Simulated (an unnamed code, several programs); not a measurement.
NaTaO3 (started from an entry of an open crystallographic database), relaxed with PBE in the unnamed code (plane waves, PAW): space group P4/mbm (No. 127), tetragonal; conventional cell a = 5.545 Å, c = 3.984 Å, 12.25 Å³ an atom. Na is surrounded by 8 O at 2.55–2.77 Å; Ta is surrounded by 6 O at 1.99 Å; O is surrounded by 2 Ta at 1.99 Å and 4 Na at 2.77 Å; O is surrounded by 2 Ta at 1.99 Å and 2 Na at 2.55 Å. The cell was then scaled with its shape and fractional coordinates held, which makes it stiffer than a relaxed compression. No spin polarisation and no zero-point or thermal motion.

```tsv
V (Å³/atom)	E (meV/atom)
11.513	30.53
12.248	0.00
12.615	6.47
12.983	24.51
```

Question: Pass a cubic E = c₀ + c₁u + c₂u² + c₃u³, with u = V − 12.340 Å³, through these points.

Answer: c₀ = 0.42, c₁ = +9.123, c₂ = 48.880, c₃ = -7.4692 (meV and Å³).

Question: Where is the minimum, and what bulk modulus follows?

Answer: dE/du = 0 at u = -0.091, so V₀ = 12.25 Å³. B = V₀ d²E/dV² = 12.25 × (2c₂ + 6c₃u) = 12.25 × 101.857 = 1248 meV/Å³, and 1 meV/Å³ is 0.16022 GPa: 200 GPa. A third-order Birch-Murnaghan fit to all five points gives 12.25 Å³ and 198 GPa.

Question: Predict the energy and the pressure at the withheld volume, 11.880 Å³.

Answer: With u = -0.460: E ≈ 7.29 meV and P = −dE/dV ≈ +6.50 GPa. The run gives 7.22 meV and, from its stress, +6.48 GPa.

Run times: 5 of the runs behind this (PBE single point; inputs of 10 atoms) took 3.9 to 4.3 s of wall time each (median 4.2 s), on 2 threads of Arm Neoverse V1. Launch command: `dft run input.yaml --threads 2 --pin off --max-ram 3686MiB --backend cpu --events-out ev --progress --plain --runs-dir out`. The hosts were shared, so the times are rough. The unnamed code was a development build.
